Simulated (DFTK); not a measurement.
# BaO in DFTK: convergence with smearing width

The system is BaO.

```
Ba O
1.0
     0.00000    2.75000    2.75000
     2.75000    0.00000    2.75000
     2.75000    2.75000    0.00000
Ba O
1 1
Direct
  0.00000 0.00000 0.00000
  0.50000 0.50000 0.50000
```

```yaml
Program: DFTK 0.8.2
Task: convergence study
Functional: r2SCAN
Potentials_or_basis: SG15 1.2 (PBE)
Cutoff: 1225 eV
k_mesh: 4 × 4 × 4
Occupations: fermi-dirac, width 0.5 eV
Spin: no spin polarisation
```

These are the settings of the first run; the series varies smearing width, with any setting tied to it.

Hardware: 1 thread of Intel(R) Xeon(R) Platinum 8488C (Sapphire Rapids), on a shared host.

Question: The values tried are 0.5 eV, 0.3 eV, 0.2 eV, 0.1 eV, 0.05 eV, 0.025 eV, 0.01 eV, loosest first. From which on does the gap on the mesh stay within 0.01 eV of the tightest run that finished?

Answer: From 0.3 eV on.

| smearing width | energy less the tightest run, at zero smearing (meV/atom) | pressure (GPa) | gap on the mesh (eV) | SCF cycles |
| --- | --- | --- | --- | --- |
| 0.5 eV | 24.09 | 1.73 | 2.366 | 11 |
| 0.3 eV | 2.98 | 1.79 | 2.315 | 12 |
| 0.2 eV | 0.32 | 1.82 | 2.308 | 12 |
| 0.1 eV | 0.00 | 1.82 | 2.307 | 12 |
| 0.05 eV | 0.00 | 1.82 | 2.307 | 12 |
| 0.025 eV | 0.00 | 1.82 | 2.307 | 13 |
| 0.01 eV | 0.00 | 1.82 | 2.307 | 37 |

Against the tightest run, the energy stays within 1 meV/atom from 0.2 eV on; the pressure stays within 0.1 GPa from 0.5 eV on. The tightest run that finished is the yardstick and may itself not be fully converged.

Caveat, for the tightest run too: the k mesh is coarse (spacing up to 0.49 Å⁻¹), so the values aren't converged; the potentials were made for another functional, which shifts forces and pressure; spin-orbit coupling is left out, which moves the levels of the heavy elements.

Timing: 7 timed runs behind this took 55 s to 2.6 min of wall time each (median 59 s), on one thread of Intel Xeon Platinum 8488C (Sapphire Rapids). Launch command: `julia --threads=1 run.jl`. The machines were shared with other jobs.
